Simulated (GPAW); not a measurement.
Write an ASE script for GPAW 26.7.0 that does the following.

```yaml
Task: dielectric tensor
Functional: PBEsol
Potentials_or_basis: PAW data sets generated in the run's folder for this functional
Cutoff: 450 eV
Basis: pw
k_mesh: 6 × 6 × 4
Occupations: fermi-dirac, width 0.001 eV
Spin: no spin polarisation
Response_ecut: 80 eV
Maxiter: 150
Response_k_mesh: 15 × 15 × 11
Response_bands: 58
Kernels: "[\"RPA\", \"LR0.2\", \"LR0.3\"]"
Coarser_k_mesh: 11 × 11 × 8
```

Crystal: Zn2SeS.

```
Se Zn S
1.0
     3.90929    0.00000    0.00000
     0.00000    3.90929    0.00000
     0.00000    0.00000    5.52212
Se Zn S
1 2 1
Direct
  0.00000 0.00000 0.50000
  0.00000 0.50000 0.23694
  0.50000 0.00000 0.76306
  0.50000 0.50000 0.00000
```

The cell comes from a database or a generator and needn't be the stable form of this composition.

The input as run:

run.py

```python
import numpy as np
from ase import Atoms
from ase.dft.bandgap import bandgap
from ase.io import write
from gpaw import GPAW, PW, setup_paths
from gpaw.response.df import DielectricFunction

setup_paths.insert(0, '.')

atoms = Atoms(['Se', 'Zn', 'Zn', 'S'],
              cell=[[3.90928706, 0.0, 0.0],
                    [0.0, 3.90928706, 0.0],
                    [0.0, 0.0, 5.52211514]],
              scaled_positions=[[0.0, 0.0, 0.5],
                                [0.0, 0.5, 0.23693637],
                                [0.5, 0.0, 0.76306363],
                                [0.5, 0.5, 0.0]],
              pbc=True)

calc = GPAW(mode=PW(450),
            xc='PBEsol',
            kpts={'size': (6, 6, 4), 'gamma': True},
            occupations={'name': 'fermi-dirac', 'width': 0.001},
            nbands=31,
            convergence={'density': 1e-06},
            maxiter=150,
            txt='gpaw.txt')
atoms.calc = calc
energy = atoms.get_potential_energy()
calc.write('gs.gpw')
write('result.traj', atoms)
print(f'Energy: {energy:.6f} eV')
print('Fermi level:', round(calc.get_fermi_level(), 4), 'eV')
print(f'Gap: {bandgap(calc)[0]:.4f} eV, direct: {bandgap(calc, direct=True)[0]:.4f} eV')

for size in [(11, 11, 8), (15, 15, 11)]:
    name = 'x'.join(str(n) for n in size)
    dense = calc.fixed_density(kpts={'size': size, 'gamma': True},
                               nbands=64, convergence={'bands': 58, 'eigenstates': 1e-7},
                               update_fermi_level=True, txt=f'dense-{name}.txt')
    dense.write(f'{name}.gpw', mode='all')
    df = DielectricFunction(f'{name}.gpw', frequencies=np.array([0.0]), hilbert=False, eta=0.001,
                            ecut=80, nbands=58, intraband=False, txt=f'df-{name}.txt')
    for xc in ['RPA', 'LR0.2', 'LR0.3']:
        for direction in ['x', 'y', 'z', [0, 1, 1], [1, 0, 1], [1, 1, 0]]:
            e0, e = df.get_macroscopic_dielectric_constant(xc=xc, direction=direction)
            print(f'{name} {xc} {direction}: {e0:.4f} without, {e:.4f} with local fields')
```

Potentials or basis: PAW data sets generated in the run's folder for this functional, pw.

Command:

```bash
$ gpaw-setup -f PBEsol S Se Zn
$ OMP_NUM_THREADS=1 python run.py
```

Results of the run:

The band gap on the k mesh is 1.49 eV, direct and the electronic dielectric tensor (diagonal) is 6.39, 6.39, 6.36.

Caveat: the long-wavelength limit can be off by several per cent where d states take part; an odd mesh through Γ misses points on the zone boundary, where band edges often lie.

Wall time 14 min on 1 thread of Arm Neoverse V2 (shared host), peak memory 1.2 GiB.
